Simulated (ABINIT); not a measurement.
The system is BiTeBr.

```
Bi Te Br
1.0
     4.30963    0.00000    0.00000
    -2.15481    3.73224    0.00000
     0.00000    0.00000    6.80777
Bi Te Br
1 1 1
Direct
  0.00000 0.00000 0.00615
  0.33333 0.66667 0.26093
  0.66667 0.33333 0.73292
```

The cell is a database's computed one.

Base run:

* Program: ABINIT 10.8.3 (patched build)
* Functional: PBE
* Potentials or basis: JTH PAW PBE v2.0
* Cutoff: 517 eV
* k mesh: 5 × 5 × 3
* Occupations: fermi-dirac, width 0.05 eV
* Spin: no spin polarisation

Its results: band gap on the k mesh 1.56 eV, direct; largest force 0.106 eV/Å.

Question: The run is repeated on the same cell with these changes: spin from no spin polarisation to spin-orbit coupling, no magnetisation. What comes out?

Answer: Band gap on the k mesh 0.83 eV, direct; largest force 0.182 eV/Å.

Spin-orbit coupling splits the band edges, which narrows the gap.

Caveats: an odd mesh through Γ misses points on the zone boundary, where band edges often lie; spin-orbit coupling is left out, which as a rule narrows the gap of such compounds by several tenths of an eV (some runs).

Wall time of the runs with 3 atoms in the input: PBE single point, 39 s; PBE single point with spin-orbit coupling, 5.1 min. They ran on one thread of Arm Neoverse V1. Launch command: `abinit run.abi > log 2>&1`. This isn't a like-for-like benchmark. The hosts were shared with other jobs.
